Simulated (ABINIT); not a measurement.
# PdAu (R-3m) in ABINIT: equation of state

How stiff is PdAu in PBE, and what volume does it want? The cell is scaled to several volumes.

Everything below comes from runs of ABINIT 10.8.3 (patched build). Logs are shortened: lines on timing, memory, paths and dates and some standing lists are left out, and cuts for length are marked. The log counts tension as positive stress, the text compression.

## 1. Starting point

It takes space group R-3m (No. 166, trigonal). Conventional cell: a = 2.852 Å, b = 2.852 Å, c = 13.836 Å, α = 90.00°, β = 90.00°, γ = 120.00°. Au (site symmetry -3m) is surrounded by 6 Pd at 2.83 Å and 6 Au at 2.85 Å. Pd (site symmetry -3m) has 6 Au at 2.83 Å and 6 Pd at 2.85 Å as nearest neighbours.

The cell comes from a database or a generator and needn't be the stable form of this composition.

## 2. Equation of state, PBE

run.abi

```
ndtset 7
getwfk -1
scalecart1 3*0.9795861087
scalecart2 3*0.9864848297
scalecart3 3*0.9932883884
scalecart4 3*1.0000000000
scalecart5 3*1.0066227096
scalecart6 3*1.0131594038
scalecart7 3*1.0196128224

pp_dirpath "./"
pseudos "Au.GGA_PBE-JTH.xml, Pd.GGA_PBE-JTH.xml"

acell 4.8970860426 4.8970860426 4.8970860426 Angstrom
rprim
     0.2912397956     0.1681473744     0.9417567849
    -0.2912397956     0.1681473744     0.9417567849
     0.0000000000    -0.3362947487     0.9417567849
ntypat 2
znucl 79 46
natom 2
typat 1 2
xred
     0.0000000000     0.0000000000     0.0000000000
     0.5000000000     0.5000000000     0.5000000000

ecut 598.650497 eV
pawecutdg 44.0
pawxcdev 0

kptopt 1
ngkpt 11 11 11
nshiftk 1
shiftk 0.0 0.0 0.0

ixc 11

nband 19
occopt 3
tsmear 0.00183747

nstep 100
tolvrs 1.0e-9

iomode 3
prtwf 1
prtden 0
prteig 0
prtebands 0
enunit 2
```

Potentials or basis: JTH PAW PBE v2.0.

The run is started by

```bash
abinit run.abi > log 2>&1
```

run.abo:

```text
.Version 10.8.3 of ABINIT
 DATASET    1 : space group R-3 m (#166); Bravais hR (rhombohedral)
================================================================================
 Values of the parameters that define the memory need for DATASET  1.
     intxc =       0    ionmov =       0      iscf =      17    lmnmax =      18
     lnmax =       6     mgfft =      40  mpssoang =       3    mqgrid =    3001
     natom =       2  nloc_mem =       2    nspden =       1   nspinor =       1
    nsppol =       1      nsym =      12    n1xccc =       1    ntypat =       2
    occopt =       3   xclevel =       2
       mpw =        1044          nfft =       64000          nkpt =         146
 PAW method is used; the additional fine FFT grid is defined by:
   mgfftf=        60    nfftf =    216000
================================================================================
================================================================================
[... 71 lines left out ...]
 DATASET    7 : space group R-3 m (#166); Bravais hR (rhombohedral)
================================================================================
 Values of the parameters that define the memory need for DATASET  7.
     intxc =       0    ionmov =       0      iscf =      17    lmnmax =      18
     lnmax =       6     mgfft =      40  mpssoang =       3    mqgrid =    3001
     natom =       2  nloc_mem =       2    nspden =       1   nspinor =       1
    nsppol =       1      nsym =      12    n1xccc =       1    ntypat =       2
    occopt =       3   xclevel =       2
       mpw =        1159          nfft =       64000          nkpt =         146
 PAW method is used; the additional fine FFT grid is defined by:
   mgfftf=        60    nfftf =    216000
================================================================================
================================================================================

--------------------------------------------------------------------------------
------------- Echo of variables that govern the present computation ------------
--------------------------------------------------------------------------------
 -outvars: echo values of preprocessed input variables --------
            acell      9.2541514355E+00  9.2541514355E+00  9.2541514355E+00 Bohr
              amu      1.96966540E+02  1.06420000E+02
             ecut      2.20000000E+01 Hartree
           enunit           2
           getwfk          -1
                       outvar_i_n : Printing only first  50 k-points.
              ixc          11
           jdtset        1    2    3    4    5    6    7
                       outvar_i_n : Printing only first  50 k-points.
         kptrlatt       11    0    0      0   11    0      0    0   11
          kptrlen1     5.80834786E+01
          kptrlen2     5.84925307E+01
          kptrlen3     5.88959402E+01
          kptrlen4     5.92938978E+01
          kptrlen5     5.96865841E+01
[... 143 lines left out ...]
 Spheres core radius: rc_sph= 2.51164926
 Shapefunction is SIN type: shapef(r)=[sin(pi*r/rshp)/(pi*r/rshp)]**2
 Radius for shape functions =  2.51164926
 Compensation charge density is not taken into account in XC energy/potential

   2.34138489E+03                                ecore*ucvol(ha*bohr**3)
--------------------------------------------------------------------------------

================================================================================

--- !BeginCycle
iteration_state: {dtset: 1, }
solver: {iscf: 17, nstep: 100, nline: 4, wfoptalg: 10, }
tolerances: {tolvrs: 1.00E-09, }
...
[... 200 lines left out ...]
 getcut: wavevector=  0.0000  0.0000  0.0000  ngfft=  60  60  60
         ecut(hartree)=     44.000   => boxcut(ratio)=   2.20111

 getcut : COMMENT -
  Note that boxcut > 2.2 ; recall that boxcut=Gcut(box)/Gcut(sphere) = 2
  is sufficient for exact treatment of convolution.
  Such a large boxcut is a waste : you could raise ecut
  e.g. ecut=   53.293625 Hartrees makes boxcut=2

--------------------------------------------------------------------------------

-inwffil : will read wavefunctions from disk file runo_DS1_WFK.nc

================================================================================
[... 1192 lines left out ...]
-Cartesian components of stress tensor (GPa)         [Pressure= -5.0951E+00 GPa]
- sigma(1 1)=  4.97334950E+00  sigma(3 2)= -4.52972227E-08
- sigma(2 2)=  4.97334983E+00  sigma(3 1)=  0.00000000E+00
- sigma(3 3)=  5.33865626E+00  sigma(2 1)=  0.00000000E+00

== END DATASET(S) ==============================================================
================================================================================

 -outvars: echo values of variables after computation  --------
            acell      9.2541514355E+00  9.2541514355E+00  9.2541514355E+00 Bohr
           etotal1    -1.6297633887E+02
           etotal2    -1.6297841242E+02
           etotal3    -1.6297980843E+02
           etotal4    -1.6298061276E+02
           etotal5    -1.6298089664E+02
           etotal6    -1.6298072471E+02
           etotal7    -1.6298015481E+02
            fcart1    -0.0000000000E+00 -0.0000000000E+00 -0.0000000000E+00
                      -0.0000000000E+00 -0.0000000000E+00 -0.0000000000E+00
            fcart2    -0.0000000000E+00 -0.0000000000E+00 -0.0000000000E+00
                      -0.0000000000E+00 -0.0000000000E+00 -0.0000000000E+00
            fcart3    -0.0000000000E+00 -0.0000000000E+00 -0.0000000000E+00
                      -0.0000000000E+00 -0.0000000000E+00 -0.0000000000E+00
            fcart4    -0.0000000000E+00 -0.0000000000E+00 -0.0000000000E+00
                      -0.0000000000E+00 -0.0000000000E+00 -0.0000000000E+00
            fcart5    -0.0000000000E+00 -0.0000000000E+00 -0.0000000000E+00
                      -0.0000000000E+00 -0.0000000000E+00 -0.0000000000E+00
[... 38 lines left out ...]
                      -1.5396213056E-12  0.0000000000E+00  0.0000000000E+00
           xangst1     0.0000000000E+00  0.0000000000E+00  0.0000000000E+00
                       3.7609591836E-17  2.3985597083E-10  6.7765768745E+00
           xangst2     0.0000000000E+00  0.0000000000E+00  0.0000000000E+00
                      -3.8701955546E-17  2.4154487477E-10  6.8243008191E+00
           xangst3     0.0000000000E+00  0.0000000000E+00  0.0000000000E+00
                      -3.9779250978E-17  2.4321089521E-10  6.8713664503E+00
           xangst4     0.0000000000E+00  0.0000000000E+00  0.0000000000E+00
                       4.0841987236E-17  2.4485439567E-10  6.9177960103E+00
           xangst5     0.0000000000E+00  0.0000000000E+00  0.0000000000E+00
                       0.0000000000E+00  2.4647597405E-10  6.9636105643E+00
           xangst6     0.0000000000E+00  0.0000000000E+00  0.0000000000E+00
                      -4.2925685816E-17  2.4807649728E-10  7.0088300814E+00
           xangst7     0.0000000000E+00  0.0000000000E+00  0.0000000000E+00
                       3.6776702807E-17  2.4965670033E-10  7.0534735148E+00
             xred      0.0000000000E+00  0.0000000000E+00  0.0000000000E+00
                       5.0000000000E-01  5.0000000000E-01  5.0000000000E-01
 Calculation completed.
```

Wall time 42 min (1 thread of Arm Neoverse V1, shared host); peak memory 0.35 GiB.

What came out:

- Equilibrium volume: 16.61 Å³/atom
- Bulk modulus at fixed shape and positions: 154 GPa
- Pressure derivative of the bulk modulus: 5.8

Energy against volume, from the lowest point:
```tsv
volume (Å³/atom)	energy (meV/atom)
15.274	62.01
15.599	33.80
15.924	14.81
16.249	3.86
16.573	0.00
16.898	2.34
17.223	10.09
```

Caveat: pressures at fixed basis lie under the slope of the energies; the cell was scaled at fixed shape and fractional positions, which overstates the stiffness of a crystal with free parameters, most of all of layers and chains. Spin-orbit coupling is left out, which matters for the levels of Au.
